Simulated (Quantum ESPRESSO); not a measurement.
Crystal: MgSe.

```
Se Mg
1.0
     0.00000    2.72550    2.72550
     2.72550    0.00000    2.72550
     2.72550    2.72550    0.00000
Se Mg
1 1
Direct
  0.50000 0.50000 0.50000
  0.00000 0.00000 0.00000
```

Base run:

* Program: Quantum ESPRESSO 7.5
* Functional: PBE
* Potentials or basis: SSSP 1.3 efficiency PBE
* Cutoff: 748 eV
* Density cutoff: 5987 eV
* k mesh: 8 × 8 × 8
* Occupations: fermi-dirac, width 0.05 eV
* Spin: no spin polarisation

Its results: band gap on the k mesh 1.79 eV, indirect (least direct gap 2.59 eV); pressure 1.8 GPa.

Problem. The run is repeated on the same cell with these changes: potentials or basis from SSSP 1.3 efficiency PBE to PseudoDojo 0.4.1 SR PBE standard; cutoff from 748 eV to 1170 eV; density cutoff from 5987 eV to 4680 eV; k mesh from 8 × 8 × 8 to 4 × 4 × 4; valence electrons from 8 to 26. What comes out?

Solution. Band gap on the k mesh 1.78 eV, indirect (least direct gap 2.58 eV); pressure 2.5 GPa.

Caveats: some runs use coarse meshes.

A k mesh can miss the band edges.

Not every run made on this cell is shown here.

Of two timed runs behind this (PBE single point; inputs of 2 atoms), the shorter needed 15 s of wall time and the longer 18 s, on 1 to 2 threads of Arm Neoverse V1. Launch command of the longer: `OMP_NUM_THREADS=2 pw.x -in pw.in > pw.out`. The hosts were shared with other jobs.
